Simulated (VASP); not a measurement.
# Electron localisation function: which cutoff ENCUT (eV) is enough?

VASP 6.6.1, electron localisation function. Wanted: ELF midway between neighbours within 0.01; largest ELF farther than 0.7 Å from a nucleus within 0.02.

For each material the setting was tightened step by step while the others stayed fixed. A value counts as enough if it and every tighter one keep the quantity within half of the tolerance of the tightest run.

In 5 of the 6 materials the ELF midway between neighbours asks for a tighter value than the largest ELF farther than 0.7 Å from a nucleus, and in 1 both need the same.

| Material | Functional | ELF midway between neighbours: cutoff ENCUT (eV) | Largest ELF farther than 0.7 Å from a nucleus: cutoff ENCUT (eV) |
|---|---|---|---|
| AlP (F-43m) | r2SCAN | 300 | ≤ 250 |
| Rb (Im-3m) | PBE | 300 | ≤ 250 |
| Y (P6_3/mmc) | PBE | 300 | 300 |
| PbSe (Fm-3m) | r2SCAN | 350 | ≤ 250 |
| AlFe (Pm-3m) | r2SCAN | 600 | 300 |
| MgTe (F-43m) | LDA | 600 | ≤ 250 |

A ≤ means that even the loosest run tried was enough; a > means that the value before the tightest run was still off, so the need isn't settled.

Wall times: LDA relaxation (2 atoms), 1.7 min; PBE relaxation (2 runs), 76 s to 2.4 min each; r2SCAN relaxation (3 runs, 2 atoms), 4.7 to 12 min each. They ran on 2 MPI ranks of various AMD EPYC and Intel Xeon processors. Launch command: `mpirun -np 2 vasp_std > vasp.out`. This isn't a like-for-like benchmark. The hosts were shared, so the times are rough.
